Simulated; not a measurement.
## ZnO (zincite): the effect of functional

ZnO (zincite):

```
CELL_PARAMETERS angstrom
3.31304 0.00000 0.00000
-1.65652 2.86917 0.00000
0.00000 0.00000 5.30781
ATOMIC_POSITIONS crystal
Zn 0.66667 0.33333 0.00000
Zn 0.33333 0.66667 0.50000
O 0.33333 0.66667 0.87901
O 0.66667 0.33333 0.37901
```

The cell isn't the ideal one: volume scaled by 1.06.

Alike in all runs:

* Program: an electronic-structure code
* Task: single point
* Potentials or basis: all-electron LAPW, scalar-relativistic
* Cutoff: 380 eV (chosen from the basis error)
* Basis error allowed: 0.002 eV/atom
* k mesh: 9 × 9 × 5
* Occupations: fermi-dirac, width 0.05 eV
* Spin: no spin polarisation

```csv
functional,gap on the mesh (eV),pressure (GPa),largest force (eV/Å)
LDA,0.65,-13.6,0.03
PBEsol,?,?,?
r2SCAN,1.16,-8.5,0.05
```

Question: What does the run with functional PBEsol give?

Answer: gap on the mesh 0.63 eV; pressure -8.6 GPa; largest force 0.04 eV/Å.

Timing: 3 timed runs behind this (inputs of 4 atoms) needed 11 to 15 s of wall time each, on 2 threads of Intel Xeon 6975P-C (Granite Rapids). The hosts were shared, and the program was a development build.
